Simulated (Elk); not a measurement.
The system is GaN.

```
Ga N
1.0
     0.00000    2.13524    2.13524
     2.13524    0.00000    2.13524
     2.13524    2.13524    0.00000
Ga N
1 1
Direct
  0.00000 0.00000 0.00000
  0.50000 0.50000 0.50000
```

Measurements of this composition are mostly on another form, of space group No. 186.

Base run:

| Item | Value |
| --- | --- |
| Program | Elk 11.2.3 (patched build) |
| Functional | TB-mBJ |
| Potentials or basis | APW+lo |
| rgkmax | 8 |
| k mesh | 11 × 11 × 11 |
| Occupations | fermi-dirac, width 0.05 eV |
| Spin | no spin polarisation |

Its results: band gap on the k mesh 2.34 eV, indirect (least direct gap 3.51 eV).

Q: The run is repeated on the same cell with these changes: functional from TB-mBJ to LDA. What comes out?

A: Band gap on the k mesh 0.34 eV, indirect (least direct gap 2.42 eV).

Caveats: the mesh misses the band edges, which the band path finds closer together; some core charge leaks from the spheres; this is a model potential without an energy functional, so only levels have meaning (some runs).

Wall times with 2 atoms in the input: LDA band structure, 14 s; TB-mBJ band structure, 75 s. They ran on 2 threads of Arm Neoverse V2. Launch command: `OMP_NUM_THREADS=2 elk`. Each time covers all that its run computed. The hosts were shared, so the times are rough.
